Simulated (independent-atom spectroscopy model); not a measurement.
Electron backscattering and penetration of TbAs

Material: TbAs, density 7.851 g/cm³ (from a cell in the Crystallography Open Database). Monte Carlo simulation with 6000 electron tracks, free-atom Dirac elastic cross sections and the Joy-Luo stopping power; no straggling, secondaries or channelling.

Beam tilt 0° from the normal.

```csv
beam (keV),backscatter coefficient,mean exit energy / beam energy,depth holding 99 % of tracks (nm),median deposition depth (nm),radius holding 90 % of exits (nm)
3,0.39,0.72,73,21,34
7,0.40,0.74,240,69,120
50,0.41,0.75,5500,1600,2900
```

Run: 2.0 s of CPU time on 1 thread of Intel(R) Xeon(R) Processor @ 2.60GHz (shared host), peak memory 0.87 GiB.
